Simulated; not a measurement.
**InRh: do energies and stresses tell the same story?**

Method: DFT r2SCAN, scalar-relativistic, plane waves, PAW.

Plane waves to 500 eV, a k mesh through Γ of 14×14×14 on the computed 2-atom cell and Gaussian smearing (0.10 eV); no spin polarisation.

Relaxed cell: Pm-3m, a = 3.204 Å, b = 3.204 Å, c = 3.204 Å, α = 90.00°, β = 90.00°, γ = 90.00°, 2 atoms in the primitive cell. Whether it is the stable form of this composition wasn't checked.

Energies at zero smearing and pressures from the stress tensor, at volumes with shape and atoms relaxed:
```json
{"V (Å³/atom)": "15.462", "E − E(first) (meV/atom)": "0.00", "P (GPa)": "12.32"}
{"V (Å³/atom)": "15.956", "E − E(first) (meV/atom)": "-27.20", "P (GPa)": "5.59"}
{"V (Å³/atom)": "16.449", "E − E(first) (meV/atom)": "-35.44", "P (GPa)": "-0.03"}
{"V (Å³/atom)": "16.943", "E − E(first) (meV/atom)": "-27.86", "P (GPa)": "-4.71"}
{"V (Å³/atom)": "17.436", "E − E(first) (meV/atom)": "-7.11", "P (GPa)": "-8.60"}
```

**Question.** Check P = −dE/dV between neighbouring volumes, and get the bulk modulus from the pressures alone.

**Answer.** With 1 eV/Å³ = 160.2 GPa:
```csv
middle V (Å³/atom),−ΔE/ΔV (GPa),mean P (GPa)
15.709,8.830,8.952
16.203,2.675,2.781
16.696,-2.460,-2.367
17.190,-6.738,-6.656
```

The two differ by 0.12 GPa at most. The mean of two end pressures misses the average over a step by about ΔV² P″/12, up to 0.10 GPa here; with that taken off 0.02 GPa remains. Around V = 16.449 Å³/atom, the two neighbours give B = −V ΔP/ΔV = 16.449 × 10.30 / 0.987 = 171.6 GPa, against B0 = 170.9 GPa from the Birch–Murnaghan fit of the energies.

Wall time of the runs with 2 atoms in the input, where recorded: r2SCAN single point (5 runs), 19 to 78 s each; r2SCAN cell relaxation, 86 s. They ran on one thread of Intel Xeon at 2.5 GHz (Skylake/Cascade Lake). Launch command: `dft run input.yaml --threads 1 --pin off --max-ram 2560MiB --backend cpu --events-out ev --progress --plain --runs-dir out`. Each time covers all that its run computed. The hosts were shared, and the program was a development build.
